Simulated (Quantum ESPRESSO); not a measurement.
# HgSe (Fm-3m) in Quantum ESPRESSO: notebook

One crystal, HgSe, is run at these levels: LDA; tasks: single point, equation of state.

Everything below comes from runs of Quantum ESPRESSO 7.5. Logs are shortened: lines on timing, memory, paths and dates and some standing lists are left out, and cuts for length are marked.

**1. The structure**

It takes space group Fm-3m (No. 225, cubic). The conventional cell has a = 5.809 Å, b = 5.809 Å, c = 5.809 Å, α = 90.00°, β = 90.00°, γ = 90.00°. Hg (site symmetry m-3m) has 6 Se at 2.90 Å as nearest neighbours. Se (site symmetry m-3m) is surrounded by 6 Hg at 2.90 Å.

Measurements of this composition are mostly on another form, of space group No. 216.

**2. Single point, LDA, 23.04 Å³/atom**

pw.in

```
&CONTROL
  calculation = 'scf'
  prefix = 'pwscf'
  outdir = './tmp'
  pseudo_dir = './pseudo'
  tprnfor = .true.
  tstress = .true.
  disk_io = 'nowf'
/
&SYSTEM
  ibrav = 0
  nat = 2
  ntyp = 2
  ecutwfc = 45
  ecutrho = 360
  nbnd = 15
  occupations = 'smearing'
  smearing = 'fd'
  degauss = 0.00367493
/
&ELECTRONS
  conv_thr = 4d-10
  electron_maxstep = 120
  mixing_beta = 0.5
/
ATOMIC_SPECIES
Hg   200.5920 hg_lda_v1.uspp.F.UPF
Se    78.9710 se_lda_v1.uspp.F.UPF
CELL_PARAMETERS angstrom
   0.0000000000    2.8453175664    2.8453175664
   2.8453175664    0.0000000000    2.8453175664
   2.8453175664    2.8453175664    0.0000000000
ATOMIC_POSITIONS crystal
Hg     0.0000000000    0.0000000000    0.0000000000
Se     0.5000000000    0.5000000000    0.5000000000
K_POINTS automatic
8 8 8 0 0 0
```

Potentials or basis: GBRV 1.5 LDA.

Command:

```console
$ OMP_NUM_THREADS=1 mpirun -n 2 pw.x -nk 2 -in pw.in > pw.out
```

pw.out:

```text
This program is part of the open-source Quantum ESPRESSO suite
     for quantum simulation of materials; please cite
[... 6 lines left out ...]
     using ibrav=0 with symmetry is DISCOURAGED, use correct ibrav instead

     K-points division:     npool     =       2
     Subspace diagonalization in iterative solution of the eigenvalue problem:
     a serial algorithm will be used

     G-vector sticks info
     --------------------
     sticks:   dense  smooth     PW     G-vecs:    dense   smooth      PW
     Sum        1417     721    211                35749    12627    2109

     Using Slab Decomposition

     bravais-lattice index     =            0
     lattice parameter (alat)  =       7.6040  a.u.
     unit-cell volume          =     310.8986 (a.u.)^3
     number of atoms/cell      =            2
     number of atomic types    =            2
     number of electrons       =        18.00
     number of Kohn-Sham states=           15
     kinetic-energy cutoff     =      45.0000  Ry
     charge density cutoff     =     360.0000  Ry
     scf convergence threshold =      4.0E-10
     mixing beta               =       0.5000
     number of iterations used =            8  plain     mixing
     Exchange-correlation= SLA  PZ   NOGX NOGC
                           (   1   1   0   0   0   0   0)

     celldm(1)=   7.604044  celldm(2)=   0.000000  celldm(3)=   0.000000
     celldm(4)=   0.000000  celldm(5)=   0.000000  celldm(6)=   0.000000

     crystal axes: (cart. coord. in units of alat)
               a(1) = (   0.000000   0.707107   0.707107 )
               a(2) = (   0.707107   0.000000   0.707107 )
               a(3) = (   0.707107   0.707107   0.000000 )

     reciprocal axes: (cart. coord. in units 2 pi/alat)
               b(1) = ( -0.707107  0.707107  0.707107 )
               b(2) = (  0.707107 -0.707107  0.707107 )
               b(3) = (  0.707107  0.707107 -0.707107 )

     PseudoPot. # 1 for Hg read from file:
     hg_lda_v1.uspp.F.UPF
     Pseudo is Ultrasoft + core correction, Zval = 12.0
     Generated by new atomic code, or converted to UPF format
     Using radial grid of  985 points,  6 beta functions with:
                l(1) =   0
                l(2) =   0
                l(3) =   1
                l(4) =   1
                l(5) =   2
                l(6) =   2
     Q(r) pseudized with  8 coefficients,  rinner =    2.000   2.000   2.000
                                                       2.000   2.000

     PseudoPot. # 2 for Se read from file:
     se_lda_v1.uspp.F.UPF
     Pseudo is Ultrasoft + core correction, Zval =  6.0
     Generated by new atomic code, or converted to UPF format
     Using radial grid of  877 points,  6 beta functions with:
                l(1) =   0
                l(2) =   0
                l(3) =   1
                l(4) =   1
                l(5) =   2
                l(6) =   2
     Q(r) pseudized with  8 coefficients,  rinner =    1.300   1.300   1.300
                                                       1.300   1.300

     atomic species   valence    mass     pseudopotential
     Hg               12.00   200.59200     Hg( 1.00)
     Se                6.00    78.97100     Se( 1.00)

     48 Sym. Ops., with inversion, found

   Cartesian axes

     site n.     atom                  positions (alat units)
         1        Hg     tau(   1) = (   0.0000000   0.0000000   0.0000000  )
         2        Se     tau(   2) = (   0.7071068   0.7071068   0.7071068  )

     number of k points=    29  Fermi-Dirac smearing, width (Ry)=  0.0037
                       cart. coord. in units 2pi/alat
        k(    1) = (   0.0000000   0.0000000   0.0000000), wk =   0.0039062
        k(    2) = (   0.0883883   0.0883883  -0.0883883), wk =   0.0312500
        k(    3) = (   0.1767767   0.1767767  -0.1767767), wk =   0.0312500
        k(    4) = (   0.2651650   0.2651650  -0.2651650), wk =   0.0312500
        k(    5) = (  -0.3535534  -0.3535534   0.3535534), wk =   0.0156250
        k(    6) = (   0.1767767   0.0000000   0.0000000), wk =   0.0234375
[... 21 lines left out ...]
        k(   28) = (  -0.7071068   0.1767767  -0.0000000), wk =   0.0468750
        k(   29) = (  -0.7071068   0.3535534   0.0000000), wk =   0.0234375

     Dense  grid:    35749 G-vectors     FFT dimensions: (  45,  45,  45)

     Smooth grid:    12627 G-vectors     FFT dimensions: (  36,  36,  36)

     Initial potential from superposition of free atoms

     starting charge      17.9999, renormalised to      18.0000
     Starting wfcs are   13 randomized atomic wfcs +    2 random wfcs

     Self-consistent Calculation

     iteration #  1     ecut=    45.00 Ry     beta= 0.50
     Davidson diagonalization with overlap
     ethr =  1.00E-02,  avg # of iterations =  5.1

     Threshold (ethr) on eigenvalues was too large:
     Diagonalizing with lowered threshold

     Davidson diagonalization with overlap
     ethr =  3.93E-04,  avg # of iterations =  1.8

     total energy              =    -150.69701977 Ry
     estimated scf accuracy    <       0.06808268 Ry

     iteration #  2     ecut=    45.00 Ry     beta= 0.50
     Davidson diagonalization with overlap
     ethr =  3.78E-04,  avg # of iterations =  2.0

     total energy              =    -150.71533160 Ry
     estimated scf accuracy    <       0.01689477 Ry

     iteration #  3     ecut=    45.00 Ry     beta= 0.50
     Davidson diagonalization with overlap
     ethr =  9.39E-05,  avg # of iterations =  2.5

     total energy              =    -150.71846707 Ry
     estimated scf accuracy    <       0.00071820 Ry
[... 26 lines left out ...]
     total energy              =    -150.71855494 Ry
     estimated scf accuracy    <          2.1E-09 Ry

     iteration #  8     ecut=    45.00 Ry     beta= 0.50
     Davidson diagonalization with overlap
     ethr =  1.15E-11,  avg # of iterations =  9.4

     total energy              =    -150.71855497 Ry
     estimated scf accuracy    <          2.5E-09 Ry

     iteration #  9     ecut=    45.00 Ry     beta= 0.50
     Davidson diagonalization with overlap
     ethr =  1.15E-11,  avg # of iterations =  2.0

     End of self-consistent calculation

          k = 0.0000 0.0000 0.0000 (  1591 PWs)   bands (ev):

    -5.2418   1.9801   1.9801   2.0054   2.0054   2.0054   7.0498   7.3801
     7.3801   7.3801  17.7928  17.7930  18.2309  18.2316  18.2316

          k = 0.0884 0.0884-0.0884 (  1570 PWs)   bands (ev):

    -5.1124   1.8935   1.8935   1.9685   2.0438   2.0438   5.4759   7.5653
     7.5653   8.9980  15.8158  16.7787  16.7787  17.8967  18.4266

          k = 0.1768 0.1768-0.1768 (  1582 PWs)   bands (ev):

    -4.7651   1.6947   1.6947   1.7891   2.1454   2.1454   4.0941   8.0240
     8.0240  10.4663  14.0484  15.1915  15.1915  17.9175  19.1275

          k = 0.2652 0.2652-0.2652 (  1592 PWs)   bands (ev):

    -4.3481   1.3639   1.5148   1.5148   2.2510   2.2510   3.3763   8.5261
     8.5261  11.1105  13.1891  13.9696  13.9696  18.8311  20.2041

          k =-0.3536-0.3536 0.3536 (  1568 PWs)   bands (ev):

    -4.1445   1.0880   1.4449   1.4449   2.2959   2.2959   3.2110   8.7602
     8.7602  11.1042  13.0917  13.4925  13.4925  19.9757  20.9699

          k = 0.1768 0.0000 0.0000 (  1571 PWs)   bands (ev):

    -5.0750   1.7743   1.9707   2.0027   2.0374   2.0374   5.5994   7.2270
     7.2270   9.6056  15.3197  16.3888  16.8983  16.8983  19.9394

          k = 0.2652 0.0884-0.0884 (  1581 PWs)   bands (ev):

    -4.8169   1.5808   1.8864   1.9063   2.0941   2.1523   4.5969   7.2666
     7.5525  10.6620  13.7203  15.4099  16.2537  17.3516  19.7090

          k = 0.3536 0.1768-0.1768 (  1588 PWs)   bands (ev):

    -4.4425   1.4156   1.6863   1.7196   2.1870   2.2648   3.6465   7.6438
     7.9473  10.9942  12.7918  15.0812  15.1919  17.9757  20.2243

          k =-0.2652-0.4419 0.4419 (  1581 PWs)   bands (ev):

    -4.1701   1.2678   1.5271   1.5544   2.2742   2.3067   3.2652   7.8113
     8.2019  11.1480  12.3502  14.2784  15.2112  19.0665  21.1503

          k =-0.1768-0.3536 0.3536 (  1586 PWs)   bands (ev):

    -4.2254   1.2679   1.4822   1.6653   2.2585   2.2989   3.3501   7.3641
     8.6524  11.7444  12.0743  13.8915  15.2273  19.5175  19.8652

          k =-0.0884-0.2652 0.2652 (  1579 PWs)   bands (ev):

    -4.5583   1.5132   1.5642   1.8478   2.1575   2.2419   3.8897   7.0068
     8.6253  11.4499  12.9046  14.3605  15.1845  18.6823  19.1951

          k = 0.0000-0.1768 0.1768 (  1564 PWs)   bands (ev):

    -4.9157   1.7300   1.7827   1.9409   2.0699   2.1339   4.7587   7.0510
     8.1381  10.2116  14.6149  15.5204  15.5992  18.0547  19.0596

          k = 0.3536 0.0000 0.0000 (  1587 PWs)   bands (ev):

    -4.6937   1.5111   1.8876   2.0575   2.1451   2.1451   4.9229   6.7676
     6.7676   9.9880  14.2532  15.3660  16.9371  16.9371  21.9245

          k = 0.4419 0.0884-0.0884 (  1586 PWs)   bands (ev):

    -4.4546   1.5727   1.8392   1.9436   2.2224   2.2777   4.2392   6.7294
     6.8100   9.0819  14.6149  15.3662  16.7615  17.7044  21.9382

          k =-0.1768-0.5303 0.5303 (  1592 PWs)   bands (ev):

    -4.2259   1.6612   1.7492   1.8133   2.3088   2.3350   3.5319   6.3469
     7.1603   9.3698  14.0888  15.9778  16.0651  18.4250  21.6448

          k =-0.0884-0.4419 0.4419 (  1584 PWs)   bands (ev):

    -4.1557   1.4629   1.5894   1.9043   2.2964   2.3601   3.5256   5.8006
     7.8877  10.2637  13.6324  15.0657  15.9426  19.3902  20.0237

          k = 0.0000-0.3536 0.3536 (  1576 PWs)   bands (ev):

    -4.3010   1.3681   1.5237   1.9021   2.2169   2.3339   3.8091   5.9706
     8.5532  11.3803  12.8671  14.3531  15.2858  18.9737  21.3553

          k = 0.5303-0.0000 0.0000 (  1600 PWs)   bands (ev):

    -4.3851   1.8055   1.9479   2.1130   2.3093   2.3093   4.5766   6.2000
     6.2000   7.3400  14.7952  16.7047  17.8977  17.8977  22.7675

          k =-0.0884-0.6187 0.6187 (  1594 PWs)   bands (ev):

    -4.2747   1.7885   2.0142   2.2183   2.3731   2.5604   4.0904   5.2520
     6.2843   7.6320  14.7323  17.0363  17.7783  18.4345  22.3781

          k = 0.0000-0.5303 0.5303 (  1580 PWs)   bands (ev):

    -4.1801   1.7292   1.7967   2.1146   2.3502   2.5733   3.9890   4.6098
     6.9403   8.9035  14.6461  16.6248  16.6883  18.1892  20.8104

          k =-0.7071 0.0000 0.0000 (  1588 PWs)   bands (ev):

    -4.2932   1.7718   2.1362   2.4011   2.4011   2.9204   3.8697   5.9335
     5.9335   6.1275  14.6133  17.8682  18.6626  18.6626  23.9639

          k = 0.3536 0.1768 0.0000 (  1586 PWs)   bands (ev):

    -4.5618   1.4694   1.7668   1.8848   2.1635   2.2506   4.2117   6.5491
     7.9379  10.6468  13.4695  15.1275  15.6632  17.8707  21.0973

          k =-0.2652-0.4419 0.6187 (  1587 PWs)   bands (ev):

    -4.2784   1.4544   1.6079   1.8393   2.2475   2.3299   3.6547   6.4039
     7.7732  10.6984  13.1107  15.2646  15.5147  18.7333  21.2104

          k =-0.1768-0.3536 0.5303 (  1570 PWs)   bands (ev):

    -4.1506   1.4255   1.6495   1.7563   2.3129   2.3264   3.3652   6.6087
     7.3758  10.9399  12.7533  15.2010  15.9088  19.7766  19.8129

          k =-0.1768-0.5303 0.7071 (  1604 PWs)   bands (ev):

    -4.2967   1.8045   1.8303   1.8749   2.3136   2.3894   4.0522   5.9550
     6.3981   8.9367  14.9610  15.2030  17.1200  18.5295  22.1036

          k =-0.0884-0.4419 0.6187 (  1589 PWs)   bands (ev):

    -4.1764   1.6486   1.8400   1.9869   2.3622   2.5468   3.7972   5.3767
     6.1539   9.9190  14.2887  15.6107  16.5046  19.2614  20.9594

          k = 0.0000-0.3536 0.5303 (  1586 PWs)   bands (ev):

    -4.1667   1.5246   1.7382   1.9330   2.3236   2.4475   3.8130   5.3226
     6.8862  10.7113  13.4301  15.6730  15.9383  19.7405  19.8985

          k =-0.7071 0.1768-0.0000 (  1598 PWs)   bands (ev):

    -4.2270   1.8073   1.9011   2.2049   2.4011   2.8125   4.2657   4.6937
     5.6805   8.5002  14.8834  16.5085  17.1494  19.2629  21.9063

          k =-0.7071 0.3536 0.0000 (  1604 PWs)   bands (ev):

    -4.1568   1.6175   1.9437   1.9437   2.4012   2.7487   4.3863   5.0259
     5.0259  10.6075  14.1044  15.8069  15.8069  20.5815  20.5815

     the Fermi energy is     8.6065 ev

!    total energy              =    -150.71855497 Ry
     estimated scf accuracy    <          5.9E-11 Ry
     smearing contrib. (-TS)   =      -0.00072805 Ry
     internal energy E=F+TS    =    -150.71782692 Ry

     The total energy is F=E-TS. E is the sum of the following terms:
     one-electron contribution =     -12.53949483 Ry
     hartree contribution      =      21.07688220 Ry
     xc contribution           =     -67.91987074 Ry
     ewald contribution        =     -91.33534355 Ry

     convergence has been achieved in   9 iterations

     Forces acting on atoms (cartesian axes, Ry/au):

     atom    1 type  1   force =     0.00000000    0.00000000   -0.00000000
     atom    2 type  2   force =    -0.00000000   -0.00000000    0.00000000

     Total force =     0.000000     Total SCF correction =     0.000000

     Computing stress (Cartesian axis) and pressure

          total   stress  (Ry/bohr**3)                   (kbar)     P=      -28.28
  -0.00019222  -0.00000000  -0.00000000          -28.28       -0.00       -0.00
  -0.00000000  -0.00019222  -0.00000000           -0.00      -28.28       -0.00
  -0.00000000  -0.00000000  -0.00019222           -0.00       -0.00      -28.28

=------------------------------------------------------------------------------=
   JOB DONE.
=------------------------------------------------------------------------------=
```

Run time: 13 s. Hardware: 2 MPI ranks of Intel Xeon Platinum 8488C (Sapphire Rapids), shared host; peak memory 0.24 GiB.

Results:

```
Free energy            : -2050.6304 eV
Pressure               : -2.8 GPa
Band gap on the k mesh : none (metal or under the smearing width)
```

**3. Single point, LDA, 23.53 Å³/atom**

Changes to pw.in since step 2:

```diff
@@ -29,5 +29,5 @@
 CELL_PARAMETERS angstrom
-   0.0000000000    2.8453175664    2.8453175664
-   2.8453175664    0.0000000000    2.8453175664
-   2.8453175664    2.8453175664    0.0000000000
+   0.0000000000    2.8653556743    2.8653556743
+   2.8653556743    0.0000000000    2.8653556743
+   2.8653556743    2.8653556743    0.0000000000
 ATOMIC_POSITIONS crystal
```

Potentials or basis: GBRV 1.5 LDA.

Command:

```console
$ OMP_NUM_THREADS=1 mpirun -n 2 pw.x -nk 2 -in pw.in > pw.out
```

Run time: 11 s. Hardware: 2 MPI ranks of Intel Xeon Platinum 8488C (Sapphire Rapids), shared host; peak memory 0.24 GiB.

It converged, with:

```yaml
Free_energy: -2050.6092 eV
Pressure: -4.1 GPa
Band_gap_on_the_k_mesh: none (metal or under the smearing width)
```

**4. Single point, LDA, 24.02 Å³/atom**

Changes to pw.in since step 3:

```diff
@@ -29,5 +29,5 @@
 CELL_PARAMETERS angstrom
-   0.0000000000    2.8653556743    2.8653556743
-   2.8653556743    0.0000000000    2.8653556743
-   2.8653556743    2.8653556743    0.0000000000
+   0.0000000000    2.8851173723    2.8851173723
+   2.8851173723    0.0000000000    2.8851173723
+   2.8851173723    2.8851173723    0.0000000000
 ATOMIC_POSITIONS crystal
```

Command:

```console
$ OMP_NUM_THREADS=1 mpirun -n 2 pw.x -nk 2 -in pw.in > pw.out
```

Run time: 11 s. Hardware: 2 MPI ranks of Intel Xeon Platinum 8488C (Sapphire Rapids), shared host; peak memory 0.26 GiB.

Results (log left out):

```yaml
Free_energy: -2050.5806 eV
Pressure: -5.3 GPa
Band_gap_on_the_k_mesh: none (metal or under the smearing width)
```

**5. Single point, LDA, 24.51 Å³/atom**

Changes to pw.in since step 4:

```diff
@@ -29,5 +29,5 @@
 CELL_PARAMETERS angstrom
-   0.0000000000    2.8851173723    2.8851173723
-   2.8851173723    0.0000000000    2.8851173723
-   2.8851173723    2.8851173723    0.0000000000
+   0.0000000000    2.9046120000    2.9046120000
+   2.9046120000    0.0000000000    2.9046120000
+   2.9046120000    2.9046120000    0.0000000000
 ATOMIC_POSITIONS crystal
```

Command:

```console
$ OMP_NUM_THREADS=1 mpirun -n 2 pw.x -nk 2 -in pw.in > pw.out
```

Run time: 11 s. Hardware: 2 MPI ranks of Intel Xeon Platinum 8488C (Sapphire Rapids), shared host; peak memory 0.26 GiB.

It converged, with:

| Quantity | Value |
| --- | --- |
| Free energy | -2050.5456 eV |
| Pressure | -6.2 GPa |
| Band gap on the k mesh | none (metal or under the smearing width) |

**6. Single point, LDA, 25.00 Å³/atom**

Changes to pw.in since step 5:

```diff
@@ -29,5 +29,5 @@
 CELL_PARAMETERS angstrom
-   0.0000000000    2.9046120000    2.9046120000
-   2.9046120000    0.0000000000    2.9046120000
-   2.9046120000    2.9046120000    0.0000000000
+   0.0000000000    2.9238484017    2.9238484017
+   2.9238484017    0.0000000000    2.9238484017
+   2.9238484017    2.9238484017    0.0000000000
 ATOMIC_POSITIONS crystal
```

Potentials or basis: GBRV 1.5 LDA.

Command:

```console
$ OMP_NUM_THREADS=1 mpirun -n 2 pw.x -nk 2 -in pw.in > pw.out
```

Wall time 12 s (2 MPI ranks of Intel Xeon Platinum 8488C (Sapphire Rapids), shared host); peak memory 0.26 GiB.

It converged, with:

```yaml
Free_energy: -2050.5050 eV
Pressure: -7.1 GPa
Band_gap_on_the_k_mesh: none (metal or under the smearing width)
```

**7. Single point, LDA, 25.49 Å³/atom**

Changes to pw.in since step 6:

```diff
@@ -29,5 +29,5 @@
 CELL_PARAMETERS angstrom
-   0.0000000000    2.9238484017    2.9238484017
-   2.9238484017    0.0000000000    2.9238484017
-   2.9238484017    2.9238484017    0.0000000000
+   0.0000000000    2.9428349622    2.9428349622
+   2.9428349622    0.0000000000    2.9428349622
+   2.9428349622    2.9428349622    0.0000000000
 ATOMIC_POSITIONS crystal
```

Command:

```console
$ OMP_NUM_THREADS=1 mpirun -n 2 pw.x -nk 2 -in pw.in > pw.out
```

Run time: 14 s. Hardware: 2 MPI ranks of Intel Xeon Platinum 8488C (Sapphire Rapids), shared host; peak memory 0.26 GiB.

It converged, with:

- Free energy: -2050.4596 eV
- Pressure: -7.8 GPa
- Band gap on the k mesh: none (metal or under the smearing width)

**8. Single point, LDA, 25.98 Å³/atom**

Changes to pw.in since step 7:

```diff
@@ -29,5 +29,5 @@
 CELL_PARAMETERS angstrom
-   0.0000000000    2.9428349622    2.9428349622
-   2.9428349622    0.0000000000    2.9428349622
-   2.9428349622    2.9428349622    0.0000000000
+   0.0000000000    2.9615796394    2.9615796394
+   2.9615796394    0.0000000000    2.9615796394
+   2.9615796394    2.9615796394    0.0000000000
 ATOMIC_POSITIONS crystal
```

Command:

```console
$ OMP_NUM_THREADS=1 mpirun -n 2 pw.x -nk 2 -in pw.in > pw.out
```

It took 14 s on 2 MPI ranks of Intel Xeon Platinum 8488C (Sapphire Rapids), shared host; peak memory 0.26 GiB.

The run converged. Its results:

| Quantity | Value |
| --- | --- |
| Free energy | -2050.4100 eV |
| Pressure | -8.4 GPa |
| Band gap on the k mesh | none (metal or under the smearing width) |

**9. Equation of state, LDA**

Potentials or basis: GBRV 1.5 LDA.

No new run: the results of the series are fitted here.

Results:

| Property | Result |
| --- | --- |
| Equilibrium volume | 22.17 Å³/atom (rough: see the caveat) |
| Bulk modulus | 81 GPa (rough) |

Energy against volume, from the lowest point:
| volume (Å³/atom) | energy (meV/atom) |
| --- | --- |
| 23.035 | 0.00 |
| 23.525 | 10.58 |
| 24.015 | 24.89 |
| 24.506 | 42.39 |
| 24.996 | 62.72 |
| 25.486 | 85.39 |
| 25.976 | 110.20 |

Caveat: the minimum lies near or beyond the end of the volumes run. Spin-orbit coupling is left out, which matters for the levels of Hg.

**10. For comparison**

An earlier run on the cell as given: functional PBE; potentials or basis SSSP 1.3 efficiency PBE; cutoff 816 eV; density cutoff 5987 eV; k mesh 8 × 8 × 8; occupations fermi-dirac, width 0.05 eV; no spin polarisation.

- Pressure: -0.6 GPa
- Band gap on the k mesh: none (metal or under the smearing width)
